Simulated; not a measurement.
# MgZnO2 (P3m1): a series of runs

The runs below take MgZnO2 through band structure, with PBE0, HSE06.

Everything below comes from runs of the program. Logs are shortened: lines on timing, memory, paths and dates and some standing lists are left out, and cuts for length are marked.

## Step 1: Starting point

The structure is trigonal, space group P3m1 (No. 156). The conventional cell has a = 3.306 Å, b = 3.306 Å, c = 5.209 Å, α = 90.00°, β = 90.00°, γ = 120.00°. Zn (site symmetry 3m) is surrounded by 4 O at 2.01 Å. Around Mg (site symmetry 3m) lie 4 O at 1.99 to 2.01 Å. O (site symmetry 3m) has 3 Mg at 1.99 Å and 1 Zn at 2.01 Å as nearest neighbours. O (site symmetry 3m) is surrounded by 3 Zn at 2.01 Å and 1 Mg at 2.01 Å.

The cell comes from a database or a generator and needn't be the stable form of this composition.

## Step 2: Band structure, PBE0

The input, input:

```
crystal:
  lattice:
    - [3.3057012125, 0.0, 0.0]
    - [-1.6528506062, 2.8628212273, 0.0]
    - [0.0, 0.0, 5.2091]
  atoms:
    - { symbol: Zn, position: [0.6666666667, 0.3333333333, 0.003184] }
    - { symbol: Mg, position: [0.3333333333, 0.6666666667, 0.49674] }
    - { symbol: O, position: [0.6666666667, 0.3333333333, 0.389344] }
    - { symbol: O, position: [0.3333333333, 0.6666666667, 0.882732] }
hamiltonian:
  xc: pbe0
  pseudopotentials: { kind: paw }
kpoints:
  mp_grid: { grid: [6, 6, 4] }
  band_path:
    path:
      - [[0.0, 0.0, 0.0], [0.5, 0.0, 0.0], [0.3333333333, 0.3333333333, 0.0], [0.0, 0.0, 0.0], [0.0, 0.0, 0.5], [0.5, 0.0, 0.5], [0.3333333333, 0.3333333333, 0.5], [0.0, 0.0, 0.5]]
      - [[0.5, 0.0, 0.5], [0.5, 0.0, 0.0]]
      - [[0.3333333333, 0.3333333333, 0.0], [0.3333333333, 0.3333333333, 0.5]]
    npoints: 4
scf:
  occupations: { method: fermi_dirac, width: 0.05 }
  n_extra_bands: 10
output:
  forces: true
  stress: true
  eigenvalues: true
  fatbands: false
```

Potentials or basis: built-in PAW.

Output:

```text
Warning: output.stress: scf.convergence.dr2_threshold = 1e-7 eV (the SCF's general default) is looser than the 4e-10 eV advised for a printed stress (1e-10 eV for each atom of the cell: 4). What an SCF threshold leaves in a stress goes as its square root, and in the free energy as the threshold itself, and one threshold admits the most on a small cell: of the crystals measured, under no hybrid functional and no lock of the moments, on runs that ended without the residual-converged pass, on stresses that held no estimate of that error, the worst erred by over 100 MPa in a component at 1e-7 eV an atom and by under 5 at 1e-10. Set scf.convergence.dr2_threshold to 4e-10 eV or tighter. The threshold is an SCF's pass mark: one that does not reach it within its budget of iterations ends unconverged, or closes short of it on a stop that the run arms, and scf.convergence.dr2_threshold's page says what that costs each kind of run
Warning: output.stress: scf.exx.energy_threshold = 1e-6 eV is looser than the 4e-8 eV advised for a stress under a hybrid functional (1e-8 eV for each atom of the cell: 4). Every SCF of the exchange loop can meet its threshold on dr2 while the loop round them stops early: no threshold on dr2 bounds what that leaves in the stress. Set scf.exx.energy_threshold to 4e-8 eV or tighter. The threshold is the loop's pass mark: a loop that does not reach it within its budget of cycles ends unconverged, and scf.exx.energy_threshold's page has the law
scf.n_extra_bands = 10 over 17 filled bands (N_el = 34.0): the run solves 27 bands
GPUs: using 1 of 1 available (devices: 1).
Engine: dft, x86_64-unknown-linux-gnu
Pseudopotentials: kind: paw
Pseudopotential: Zn, paw, valence charge 12, recommended cutoff 420 eV (normal), Zn.paw
Pseudopotential: Mg, paw, valence charge 10, recommended cutoff 420 eV (normal), Mg.paw
Pseudopotential: O, paw, valence charge 6, recommended cutoff 420 eV (normal), O.paw
Functional definition: PBE0
  parameter a = 0.25
  parameter kappa = 0.804
  parameter beta = 0.06672455060314922
  exchange = (1 - a)*pbe_x(kappa = kappa, mu = beta*pi^2/3) + a*exact_x
  correlation = pbe_c(beta = beta)
device memory: the entry about to start is reckoned to put 0.7 GiB on a device that reports 78.6 GiB free (of which the cap on the GPU budget leaves the run 18.0 GiB)
GPU FFT provider: cuFFT
GPU libraries: cuBLAS 13.8.2, cuFFT 12.4.0, cuSOLVER 12.3.4
Crystal: 4 atoms, lattice volume = 49.297 Å³
Basis set: ecut = 420 eV, 977 PW (Γ), exchange–correlation on 48×48×72 points (8 copies of the dense FFT grid, shifted against one another)
Bands: 27, of which v1, the nominal top of the filled ones, is band 17 counted from 1 (16 counted from 0)
Symmetry: 6 space group operations
Space group: P3m1 (ITA 156), of the structure as read, at distance tolerance 3.7e-5 Å
k-points: 24 of 144 (time reversal used)
Non-local potential: Zn, projectors of the file, l = 0: 2, l = 1: 2, l = 2: 3, l = 3: 1
Non-local potential: Mg, projectors of the file, l = 0: 3, l = 1: 2, l = 2: 1
Non-local potential: O, projectors of the file, l = 0: 2, l = 1: 2, l = 2: 1
PAW form: soft (Blöchl's): semilocal exchange-correlation on the pseudo side does not see the compensation charge
PAW frozen core: Zn, regenerated for the run's functional, and the local potential with it (the file was generated under x = pbe(κ = 0.804, μ = 0.2195149727645171), c = pbe(β = 0.06672455060314922))
PAW frozen core: Mg, regenerated for the run's functional, and the local potential with it (the file was generated under x = pbe(κ = 0.804, μ = 0.2195149727645171), c = pbe(β = 0.06672455060314922))
PAW frozen core: O, regenerated for the run's functional, and the local potential with it (the file was generated under x = pbe(κ = 0.804, μ = 0.2195149727645171), c = pbe(β = 0.06672455060314922))
[... 49 lines left out ...]
SCF 3 converged in 6 iterations: F = -6381.267463 eV  dr2 = 8.23e-10
  Residual-converged pass: ⟨swp⟩=3.0  Hψ=1313  notcnv=0  max |occ|·‖R‖ = 5.7e-7 eV (tolerance 6.3e-7 eV)  dr2=8.25e-10  dr2_onsite=9.32e-11  max |Δocc| = 0.0e0
hybrid outer 2: dexx = +1.048e-6 eV, tail = 3.12e-8 eV, Δε = 4.85e-3 eV (about 1.38e-4 eV left of the loop's levels), ΔF = 3.63e-3 eV/Å (tail 7.04e-4)
device memory: the entry about to start is reckoned to put 0.5 GiB on a device that reports 78.5 GiB free (of which the cap on the GPU budget leaves the run 18.0 GiB)
NSCF: frozen V_eff on 39 k-points, pencils in batches of 32, up to order 120
hybrid SCF converged: 2 outer / 13 inner (+3 warm-up), last move |dexx| = 1.05e-6 eV, tail = 3.12e-8 eV
Stability not checked: this state was not tested for a lower state beside it, because the functional holds exact exchange (a hybrid, or Hartree-Fock), whose exchange loop this test does not read (fock_operator; see scf.lower_state_search)
Free energy (F): -6381.267463 eV
Frozen-core exchange: fock
Harris-Foulkes:  -6381.267463 eV  (|F-HF|=7.29e-10)
Internal energy: -6381.267463 eV  (E = F + TS)
E sigma→0 (E₀):  -6381.267463 eV
Fermi energy:    6.255728 eV
--- Per-component energies (eV) ---
  E_band       = -414.792963
  E_kinetic    = 560.150003
  E_local      = -3943.494834  (includes V_loc(G=0)·N_el)
  E_nonlocal   = 812.091117
  E_hartree    = 1524.102927
  E_xc         = -241.525727
  E_vxc        = -214.422643  (∫ρ·V_xc dr)
  E_exx        = -146.667709  (= α·E_x^exact, valence–valence)
  E_paw        = -2369.797989  (= ΣΔE_a)
  E_vpaw       = -383.992016  (= ΣTr[D̂ρ^β])
  E_aug_tail   = 0.004442  (compensation charges beyond the density's cutoff)
  E_ewald      = -2576.624902
  E_core_change = 0.495210  (= ΣΔE_core)
  E_smearing   = -0.000000  (= −TS)
  E_closure    = 0.000001  (closes the sum)
  Σ components = -6381.267463   (vs F -6381.267463, Δ=0.00e0)
--- Forces (eV/Å), atoms counted from 1 ---
  atom   1  Zn    -0.00000000     0.00000000    -0.00224496
  atom   2  Mg     0.00000000    -0.00000000     0.05131635
  atom   3  O     -0.00000000     0.00000000    -0.09912778
  atom   4  O      0.00000000     0.00000000     0.04984812
  max |Σ_I F_I| component: 2.08e-4 eV/Å
--- Stress (GPa, compression-positive) ---
       -4.842088       0.000000      -0.000000
        0.000000      -4.842088      -0.000000
       -0.000000      -0.000000      -4.766995
  P = ⅓ Tr σ = -4.8171 GPa (-48.171 kbar)
--- Band table (eV; the first three rows and the last of 24) ---
  k-point 0: bands = ["-72.7406", "-37.6605", "-37.6335", "-37.6335", "-14.3977", "-13.6146", "-1.9617", "-1.9617", "-1.5374", "-1.1430", "-1.1430", "-0.2715", "2.9149", "2.9149", "3.9777", "4.1692", "4.1692", "8.2642", "13.4602", "15.7648", "20.1742", "20.1742", "21.9267", "21.9267", "22.2492", "23.4371", "24.4591"]
  k-point 1: bands = ["-72.7406", "-37.6605", "-37.6335", "-37.6335", "-14.3065", "-13.7151", "-1.9629", "-1.9629", "-1.7603", "-1.1486", "-1.1486", "0.2217", "2.9550", "2.9550", "3.2976", "4.1365", "4.1365", "9.1886", "12.7079", "16.4953", "20.0386", "20.0386", "20.4594", "21.5895", "21.5895", "24.2251", "24.9761"]
  k-point 2: bands = ["-72.7406", "-37.6605", "-37.6335", "-37.6335", "-14.1627", "-13.8682", "-1.9641", "-1.9641", "-1.9136", "-1.1541", "-1.1541", "0.7758", "2.5949", "2.9972", "2.9972", "4.1020", "4.1020", "10.4908", "11.5516", "18.0822", "18.2550", "19.9351", "19.9351", "21.2727", "21.2727", "24.9466", "25.9727"]
  k-point 23: bands = ["-72.7388", "-37.6570", "-37.6565", "-37.6484", "-13.6845", "-13.4058", "-1.7508", "-1.5471", "-1.4835", "-1.1801", "-0.8389", "-0.0607", "1.1397", "1.3018", "1.9092", "3.0108", "3.4115", "14.5120", "14.9354", "15.2736", "15.5615", "16.1339", "18.9205", "21.6304", "22.9350", "23.8988", "24.4592"]
```

bands.tsv:

```text
# k_distance	band_0	band_1	band_2	band_3	band_4	band_5	band_6	band_7	band_8	band_9	band_10	band_11	band_12	band_13	band_14	band_15	band_16	band_17	band_18	band_19	band_20	band_21	band_22	band_23	band_24	band_25	band_26
[... 58 lines left out ...]
7.654693	-78.994561	-43.912740	-43.912246	-43.904191	-19.941303	-19.663431	-7.998630	-7.789774	-7.720756	-7.435863	-7.098742	-6.251604	-5.229926	-4.915258	-4.222501	-3.311125	-2.987408	8.242887	8.651603	8.908234	9.361936	10.180932	12.714770	14.752380	17.348038	17.584599	17.636239
7.805468	-78.994560	-43.912737	-43.912244	-43.904191	-19.940252	-19.661544	-8.006553	-7.802873	-7.739193	-7.435880	-7.094668	-6.316412	-5.116090	-4.953918	-4.346586	-3.244973	-2.844195	8.256243	8.679609	9.017904	9.305804	9.878189	12.664751	15.374689	16.679297	17.643027	18.203461
```

Wall time 43 s (1 × NVIDIA H100 80GB HBM3 with 2 threads of AMD EPYC 7R13 (Zen 3), shared host); peak memory 2.6 GiB.

What came out:

| Item | Value |
| --- | --- |
| Free energy | -6381.2675 eV |
| Pressure | -4.8 GPa |
| Largest force | 0.099 eV/Å |
| Band gap on the k mesh | 4.09 eV, direct |
| Band gap along the path | 4.10 eV, direct |

Forces on the atoms (eV/Å):
```
Zn   0.000  0.000 -0.002
Mg   0.000  0.000  0.051
O    0.000  0.000 -0.099
O    0.000  0.000  0.050
```

Stress tensor (GPa, compression positive):
```
-4.84  0.00  0.00
 0.00 -4.84  0.00
 0.00  0.00 -4.77
```

Levels at the corners of the path, in eV from the valence-band top:
```tsv
point	band 13	band 14	band 15	band 16	band 17	band 18	band 19	band 20	band 21	band 22
Γ	-1.25	-1.25	-0.19	0.00	0.00	4.10	9.29	11.60	16.00	16.00
M	-2.92	-2.53	-1.94	-1.29	-0.78	9.10	9.76	10.28	12.54	14.62
K	-3.55	-2.49	-1.92	-1.72	-1.66	10.22	10.60	10.75	11.76	13.88
Γ	-1.25	-1.25	-0.19	0.00	0.00	4.10	9.29	11.60	16.00	16.00
A	-1.57	-1.17	-1.17	-0.07	-0.07	6.32	7.38	13.91	14.09	15.77
L	-3.34	-1.64	-1.60	-1.09	-0.82	8.61	8.98	11.55	12.67	13.95
H	-3.03	-2.87	-2.26	-1.16	-0.76	10.34	10.77	11.10	11.39	11.96
A	-1.57	-1.17	-1.17	-0.07	-0.07	6.32	7.38	13.91	14.09	15.77
L	-3.34	-1.64	-1.60	-1.09	-0.82	8.61	8.98	11.55	12.67	13.95
M	-2.92	-2.53	-1.94	-1.29	-0.78	9.10	9.76	10.28	12.54	14.62
K	-3.55	-2.49	-1.92	-1.72	-1.66	10.22	10.60	10.75	11.76	13.88
H	-3.03	-2.87	-2.26	-1.16	-0.76	10.34	10.77	11.10	11.39	11.96
```

Caveat: the pressure holds a Pulay correction of +0.5 GPa for the finite cutoff; the PAW data sets come from PBE, with cores solved anew for the run's functional, which leaves a small shift of forces and pressure; the thresholds are loose for stress.

## Step 3: Band structure, HSE06

Edit input of step 2 so:

```diff
@@ -11,3 +11,3 @@
 hamiltonian:
-  xc: pbe0
+  xc: hse06
   pseudopotentials: { kind: paw }
```

Potentials or basis: built-in PAW.

It took 47 s on 1 × NVIDIA H100 80GB HBM3 with 2 threads of AMD EPYC 7R13 (Zen 3), shared host; peak memory 2.7 GiB.

Results (log left out):

```yaml
Free_energy: -6380.8619 eV
Pressure: -4.7 GPa
Largest_force: 0.091 eV/Å
Band_gap_on_the_k_mesh: 3.40 eV, direct
Band_gap_along_the_path: 3.40 eV, direct
```

Forces on the atoms (eV/Å):
```
Zn   0.000  0.000 -0.004
Mg   0.000  0.000  0.053
O    0.000  0.000 -0.091
O    0.000  0.000  0.041
```

Levels at the corners of the path, in eV from the valence-band top:
```csv
point,band 15,band 16,band 17,band 18,band 19,band 20
Γ,-0.19,0.00,0.00,3.40,8.55,10.84
M,-1.92,-1.27,-0.77,8.35,9.02,9.54
K,-1.89,-1.70,-1.64,9.49,9.85,9.99
Γ,-0.19,0.00,0.00,3.40,8.55,10.84
A,-1.16,-0.06,-0.06,5.58,6.64,13.16
L,-1.58,-1.08,-0.81,7.88,8.24,10.78
H,-2.23,-1.15,-0.75,9.60,10.02,10.35
A,-1.16,-0.06,-0.06,5.58,6.64,13.16
L,-1.58,-1.08,-0.81,7.88,8.24,10.78
M,-1.92,-1.27,-0.77,8.35,9.02,9.54
K,-1.89,-1.70,-1.64,9.49,9.85,9.99
H,-2.23,-1.15,-0.75,9.60,10.02,10.35
```

Caveat: the pressure holds a Pulay correction of +0.5 GPa for the finite cutoff; the PAW data sets come from PBE, with cores solved anew for the run's functional, which leaves a small shift of forces and pressure; the thresholds are loose for stress.
